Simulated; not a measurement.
# YbAl3 (Pm-3m): equation of state, part 2 of 2

The steps go on from the part before.

## Step 3: Single point, PBEsol, collinear spin, ferromagnetic start, 18.98 Å³/atom (volume scaled by 0.96)

Input file input.yaml:

```yaml
crystal:
  lattice:
    - [4.2340915377, 0.0, 0.0]
    - [0.0, 4.2340915377, 0.0]
    - [0.0, 0.0, 4.2340915377]
  atoms:
    - { symbol: Yb, position: [0.0, 0.0, 0.0], spin: 1.0 }
    - { symbol: Al, position: [0.5, 0.0, 0.5] }
    - { symbol: Al, position: [0.5, 0.5, 0.0] }
    - { symbol: Al, position: [0.0, 0.5, 0.5] }
hamiltonian:
  xc: pbesol
  pseudopotentials: { kind: paw }
magnetization:
  spin_polarized: true
kpoints:
  mp_grid: { grid: [6, 6, 6] }
scf:
  occupations: { method: fermi_dirac, width: 0.05 }
output:
  forces: true
  stress: true
  eigenvalues: true
```

Potentials or basis: built-in PAW.

On the command line:

```bash
> dft run input.yaml --threads 2 --pin off --max-ram 5632MiB --backend cpu --events-out ev --progress --plain --runs-dir out
```

It took 5.8 s on 2 threads of AMD EPYC 7R43 (Zen 3), shared host; peak memory 0.42 GiB.

It converged, with:

```
Free energy            : -15251.6445 eV
Pressure               : -2.6 GPa
Band gap on the k mesh : none (metal or under the smearing width)
Net moment             : 0.00 μB per cell
Absolute moment        : 0.00 μB per cell
```

Caveat: spin-orbit coupling is left out, which moves the levels of the heavy elements; without U or exact exchange the f levels are misplaced, which can close gaps and shift moments and volumes; the PAW data sets come from PBE, with cores solved anew for the run's functional, which leaves a small shift of forces and pressure; the starting moments weren't kept.

## Step 4: Single point, PBEsol, collinear spin, ferromagnetic start, 19.37 Å³/atom (volume scaled by 0.98)

input.yaml, as its differences from that of step 3:

```diff
@@ -2,5 +2,5 @@
   lattice:
-    - [4.2340915377, 0.0, 0.0]
-    - [0.0, 4.2340915377, 0.0]
-    - [0.0, 0.0, 4.2340915377]
+    - [4.2632930918, 0.0, 0.0]
+    - [0.0, 4.2632930918, 0.0]
+    - [0.0, 0.0, 4.2632930918]
   atoms:
```

Potentials or basis: built-in PAW.

On the command line:

```bash
> dft run input.yaml --threads 2 --pin off --max-ram 5632MiB --backend cpu --events-out ev --progress --plain --runs-dir out
```

The log of the run:

```text
Warning: where an SCF of this run starts from atoms to list the orders of its open shells, Yb (site 0, from 0) starts with 0.44 μB on its 4f shell and 0.44 μB on its 5d shell, in the place of the 1.00 μB that the deck gives it: its open shells can hold no more by Hund's first rule. To start from spheres of the given moment, type scf.initial_density.shell_occupations: []
Warning: RAYON_NUM_THREADS=2 ignored (pool sized by the plan → 2); use --threads N
Engine: dft, x86_64-unknown-linux-gnu
Pseudopotentials: kind: paw
Pseudopotential: Yb, paw, valence charge 24, recommended cutoff 420 eV (normal), Yb.paw
Pseudopotential: Al, paw, valence charge 3, recommended cutoff 420 eV (normal), Al.paw
Functional definition: PBEsol
  exchange = pbesol_x
  correlation = pbesol_c
Crystal: 4 atoms, lattice volume = 77.488 Å³
Basis set: ecut = 420 eV, 1503 PW (Γ), exchange–correlation on 60×60×60 points (8 copies of the dense FFT grid, shifted against one another)
Bands: 21, of which v1, the nominal top of the filled ones, is band 17 counted from 1 (16 counted from 0)
Symmetry: 48 space group operations
Space group: Pm-3m (ITA 221), of the structure as read, at distance tolerance 4.3e-5 Å
Magnetic group: BNS 221.92 (UNI 1594), of the structure as read, at distance tolerance 4.3e-5 Å
k-points: 20 of 216
Non-local potential: Yb, projectors of the file, l = 0: 3, l = 1: 2, l = 2: 2, l = 3: 3
Non-local potential: Al, projectors of the file, l = 0: 2, l = 1: 2, l = 2: 1
PAW form: soft (Blöchl's): semilocal exchange-correlation on the pseudo side does not see the compensation charge
PAW frozen core: Yb, regenerated for the run's functional, and the local potential with it (the file was generated under x = pbe(κ = 0.804, μ = 0.2195149727645171), c = pbe(β = 0.06672455060314922))
PAW frozen core: Al, regenerated for the run's functional, and the local potential with it (the file was generated under x = pbe(κ = 0.804, μ = 0.2195149727645171), c = pbe(β = 0.06672455060314922))
PAW one-centre angular grid: Yb, 590 points (default); XC on 64 Gauss nodes
PAW one-centre angular grid: Al, 110 points (default); XC on 64 Gauss nodes
Initial density: superposition of atomic densities (chi_scale 0.1, normalization cell)
[... 23 lines left out ...]
SCF converged after 11 iterations
Magnetization: -0.0000 μB (16.5000 up, 16.5000 down)
Absolute magnetization: 0.0000 μB (∫|ρ↑−ρ↓|, with the PAW one-centre terms)
Spin contamination: 0.0000 ħ² per cell (⟨S²⟩ above its minimum at these occupations)
Per-site moments (μB) at R_I (Å): [(-2.2963109109802142e-7, 1.243523925351486), (-2.1165380927732013e-8, 1.243523925351486), (-2.116538030187563e-8, 1.243523925351486), (-2.1165380299076226e-8, 1.243523925351486)]
Free energy (F): -15251.612447 eV
Harris-Foulkes:  -15251.612447 eV  (|F-HF|=1.11e-10)
Internal energy: -15251.592445 eV  (E = F + TS)
E sigma→0 (E₀):  -15251.602446 eV
Entropy (-TS):   -0.020002 eV (-5.000 meV/atom)
Fermi energy:    9.499346 eV
--- Per-component energies (eV) ---
  E_band       = 27.745500
  E_kinetic    = 431.492285
  E_local      = -7223.475171  (includes V_loc(G=0)·N_el)
  E_nonlocal   = 567.300064
  E_hartree    = 3214.187539
  E_xc         = -283.702991
  E_vxc        = -294.816991  (∫ρ·V_xc dr)
  E_paw        = -8591.133053  (= ΣΔE_a)
  E_vpaw       = 118.868980  (= ΣTr[D̂ρ^β])
  E_aug_tail   = -0.000005  (compensation charges beyond the density's cutoff)
  E_ewald      = -3367.447725
  E_core_change = 1.186611  (= ΣΔE_core)
  E_smearing   = -0.020002  (= −TS)
  E_closure    = -0.000000  (closes the sum)
  Σ components = -15251.612447   (vs F -15251.612447, Δ=0.00e0)
--- Forces (eV/Å), atoms counted from 1 ---
  atom   1  Yb     0.00000000    -0.00000000     0.00000000
  atom   2  Al     0.00000000    -0.00000000     0.00000000
  atom   3  Al     0.00000000    -0.00000000     0.00000000
  atom   4  Al     0.00000000    -0.00000000    -0.00000000
  max |Σ_I F_I| component: 1.18e-30 eV/Å
--- Stress (GPa, compression-positive) ---
       -3.871500       0.000000       0.000000
       -0.000000      -3.871500       0.000000
        0.000000       0.000000      -3.871500
  P = ⅓ Tr σ = -3.8715 GPa (-38.715 kbar)
--- Band table (eV; the first three rows and the last of 40) ---
  k-point 0 ↑: bands = ["-41.5241", "-13.8289", "-13.8289", "-13.8289", "0.4242", "7.2456", "7.2456", "8.2381", "8.2381", "8.2381", "9.0541", "9.0541", "9.0541", "9.1266", "9.3390", "9.3390", "9.3390", "11.1895", "12.3130", "12.3130", "12.3130"]
  k-point 1 ↑: bands = ["-41.5239", "-13.8453", "-13.8276", "-13.8276", "0.6830", "5.9721", "7.4469", "8.2654", "8.2654", "8.8044", "9.0468", "9.0552", "9.0552", "9.1220", "9.2969", "9.2969", "9.4983", "11.8303", "11.8303", "12.2505", "12.4487"]
  k-point 2 ↑: bands = ["-41.5235", "-13.8777", "-13.8249", "-13.8249", "1.4312", "4.2171", "8.0157", "8.3210", "8.3210", "9.0038", "9.0379", "9.0493", "9.0493", "9.1130", "9.1920", "9.1920", "10.4403", "11.1908", "11.3706", "11.3706", "12.7696"]
  k-point 19 ↓: bands = ["-41.5218", "-13.8749", "-13.8749", "-13.8749", "5.1243", "5.1243", "5.1243", "5.7824", "7.5860", "7.5860", "7.5860", "9.1171", "9.1171", "9.1171", "9.1484", "9.1484", "9.1484", "9.1889", "10.6888", "14.7576", "14.7576"]
```

It took 7.6 s on 2 threads of AMD EPYC 7R43 (Zen 3), shared host; peak memory 0.41 GiB.

What came out:

```
Free energy            : -15251.6124 eV
Pressure               : -3.9 GPa
Band gap on the k mesh : none (metal or under the smearing width)
Net moment             : 0.00 μB per cell
Absolute moment        : 0.00 μB per cell
```

Caveat: spin-orbit coupling is left out, which moves the levels of the heavy elements; without U or exact exchange the f levels are misplaced, which can close gaps and shift moments and volumes; the PAW data sets come from PBE, with cores solved anew for the run's functional, which leaves a small shift of forces and pressure; the starting moments weren't kept.

## Step 5: Single point, PBEsol, collinear spin, ferromagnetic start, 19.77 Å³/atom

input.yaml, as its differences from that of step 4:

```diff
@@ -2,5 +2,5 @@
   lattice:
-    - [4.2632930918, 0.0, 0.0]
-    - [0.0, 4.2632930918, 0.0]
-    - [0.0, 0.0, 4.2632930918]
+    - [4.2921, 0.0, 0.0]
+    - [0.0, 4.2921, 0.0]
+    - [0.0, 0.0, 4.2921]
   atoms:
```

On the command line:

```bash
> dft run input.yaml --threads 2 --pin off --max-ram 5632MiB --backend cpu --events-out ev --progress --plain --runs-dir out
```

Wall time 8.2 s (2 threads of AMD EPYC 7R43 (Zen 3), shared host); peak memory 0.41 GiB.

It converged, with:

- Free energy: -15251.5686 eV
- Pressure: -5.0 GPa
- Band gap on the k mesh: none (metal or under the smearing width)
- Net moment: 0.00 μB per cell
- Absolute moment: 0.00 μB per cell

Caveat: spin-orbit coupling is left out, which moves the levels of the heavy elements; without U or exact exchange the f levels are misplaced, which can close gaps and shift moments and volumes; the PAW data sets come from PBE, with cores solved anew for the run's functional, which leaves a small shift of forces and pressure; the starting moments weren't kept.

## Step 6: Single point, PBEsol, collinear spin, ferromagnetic start, 20.16 Å³/atom (volume scaled by 1.02)

input.yaml, as its differences from that of step 5:

```diff
@@ -2,5 +2,5 @@
   lattice:
-    - [4.2921, 0.0, 0.0]
-    - [0.0, 4.2921, 0.0]
-    - [0.0, 0.0, 4.2921]
+    - [4.3205253317, 0.0, 0.0]
+    - [0.0, 4.3205253317, 0.0]
+    - [0.0, 0.0, 4.3205253317]
   atoms:
```

Potentials or basis: built-in PAW.

On the command line:

```bash
> dft run input.yaml --threads 2 --pin off --max-ram 5632MiB --backend cpu --events-out ev --progress --plain --runs-dir out
```

Run time: 6.1 s. Hardware: 2 threads of AMD EPYC 7R43 (Zen 3), shared host; peak memory 0.42 GiB.

The run converged. Its results:

- Free energy: -15251.5143 eV
- Pressure: -6.0 GPa
- Band gap on the k mesh: none (metal or under the smearing width)
- Net moment: 0.00 μB per cell
- Absolute moment: 0.00 μB per cell

Caveat: spin-orbit coupling is left out, which moves the levels of the heavy elements; without U or exact exchange the f levels are misplaced, which can close gaps and shift moments and volumes; the PAW data sets come from PBE, with cores solved anew for the run's functional, which leaves a small shift of forces and pressure; the starting moments weren't kept.

## Step 7: Single point, PBEsol, collinear spin, ferromagnetic start, 20.56 Å³/atom (volume scaled by 1.04)

input.yaml, as its differences from that of step 6:

```diff
@@ -2,5 +2,5 @@
   lattice:
-    - [4.3205253317, 0.0, 0.0]
-    - [0.0, 4.3205253317, 0.0]
-    - [0.0, 0.0, 4.3205253317]
+    - [4.3485814771, 0.0, 0.0]
+    - [0.0, 4.3485814771, 0.0]
+    - [0.0, 0.0, 4.3485814771]
   atoms:
```

On the command line:

```bash
> dft run input.yaml --threads 2 --pin off --max-ram 5632MiB --backend cpu --events-out ev --progress --plain --runs-dir out
```

Run time: 7.8 s. Hardware: 2 threads of AMD EPYC 7R43 (Zen 3), shared host; peak memory 0.41 GiB.

Results (log left out):

```yaml
Free_energy: -15251.4507 eV
Pressure: -6.9 GPa
Band_gap_on_the_k_mesh: none (metal or under the smearing width)
Net_moment: 0.00 μB per cell
Absolute_moment: 0.00 μB per cell
```

Caveat: spin-orbit coupling is left out, which moves the levels of the heavy elements; without U or exact exchange the f levels are misplaced, which can close gaps and shift moments and volumes; the PAW data sets come from PBE, with cores solved anew for the run's functional, which leaves a small shift of forces and pressure; the starting moments weren't kept.

## Step 8: Single point, PBEsol, collinear spin, ferromagnetic start, 20.95 Å³/atom (volume scaled by 1.06)

input.yaml, as its differences from that of step 7:

```diff
@@ -2,5 +2,5 @@
   lattice:
-    - [4.3485814771, 0.0, 0.0]
-    - [0.0, 4.3485814771, 0.0]
-    - [0.0, 0.0, 4.3485814771]
+    - [4.3762801951, 0.0, 0.0]
+    - [0.0, 4.3762801951, 0.0]
+    - [0.0, 0.0, 4.3762801951]
   atoms:
@@ -23 +23,5 @@
   eigenvalues: true
+  write_density: true
+  write_potential: true
+  elf: true
+  volumetric_format: npy
```

On the command line:

```bash
> dft run input.yaml --threads 2 --pin off --max-ram 5632MiB --backend cpu --events-out ev --progress --plain --runs-dir out
```

Wall time 8 s (2 threads of AMD EPYC 7R43 (Zen 3), shared host); peak memory 0.43 GiB.

It converged, with:

```
Free energy            : -15251.3788 eV
Pressure               : -7.7 GPa
Band gap on the k mesh : none (metal or under the smearing width)
Net moment             : 0.00 μB per cell
Absolute moment        : 0.00 μB per cell
```

Caveat: spin-orbit coupling is left out, which moves the levels of the heavy elements; without U or exact exchange the f levels are misplaced, which can close gaps and shift moments and volumes; the PAW data sets come from PBE, with cores solved anew for the run's functional, which leaves a small shift of forces and pressure; the starting moments weren't kept.

## Step 9: Equation of state, PBEsol, collinear spin, ferromagnetic start

Potentials or basis: built-in PAW.

This step only gathers the single runs of the series.

What came out:

```
Equilibrium volume : 18.28 Å³/atom (rough: see the caveat)
Bulk modulus       : 76 GPa (rough)
```

Energy against volume, from the lowest point:
| volume (Å³/atom) | energy (meV/atom) |
| --- | --- |
| 18.581 | 0.00 |
| 18.977 | 4.73 |
| 19.372 | 12.75 |
| 19.767 | 23.72 |
| 20.163 | 37.30 |
| 20.558 | 53.20 |
| 20.953 | 71.15 |

Caveat: the minimum lies near or beyond the end of the volumes run; spin-orbit coupling is left out, which moves the levels of the heavy elements; without U or exact exchange the f levels are misplaced, which can close gaps and shift moments and volumes. The state reached can hang on the start; a lower one may exist.
